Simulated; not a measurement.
ScAg: frozen-core PAW against all-electron methods

```
Sc Ag
1.0
     3.41200    0.00000    0.00000
     0.00000    3.41200    0.00000
     0.00000    0.00000    3.41200
Sc Ag
1 1
Direct
  0.50000 0.50000 0.50000
  0.00000 0.00000 0.00000
```

Atom numbers follow the list: Sc1, Ag2.

The cell is COD entry 1509537, as deposited and not checked against the literature; nothing was relaxed.

Methods: DFT, r2SCAN, PAW with the program's default frozen-core files, scalar-relativistic; DFT, r2SCAN, all-electron LAPW, scalar-relativistic.

For PAW: a Γ-centred 10×10×10 k mesh, Fermi–Dirac smearing of 0.05 eV, cutoff 500 eV, no spin polarisation; the PAW files were made with PBE, and the program remakes their frozen cores for this functional. LAPW targets a basis error of 0.5 meV/atom. The runs share mesh, smearing and spin set-up. Plane-wave (PAW) pressures include the program's estimate of the Pulay term.

Stress and pressure are positive in compression.

Levels count from the Fermi level.

```
                      quantity     PAW    LAPW
                pressure (GPa)    0.38    0.37
highest filled level at Γ (eV)  -4.979  -4.978
  lowest empty level at Γ (eV)   0.672   0.673
highest filled level at R (eV)  -1.319  -1.319
  lowest empty level at R (eV)   3.402   3.404
highest filled level at X (eV)  -2.647  -2.644
  lowest empty level at X (eV)   0.212   0.212
```

PAW's pressure differs from the LAPW value by about 0.01 GPa or less.

Of two timed runs behind this (inputs of 2 atoms), the shorter took 11 s of wall time and the longer 19 s, on one thread of Arm Neoverse V1. Launch command: `dft run input.yaml --threads 1 --pin off --max-ram 2048MiB --backend cpu --events-out ev --progress --plain --runs-dir out`. The hosts were shared, and the program was a development build.
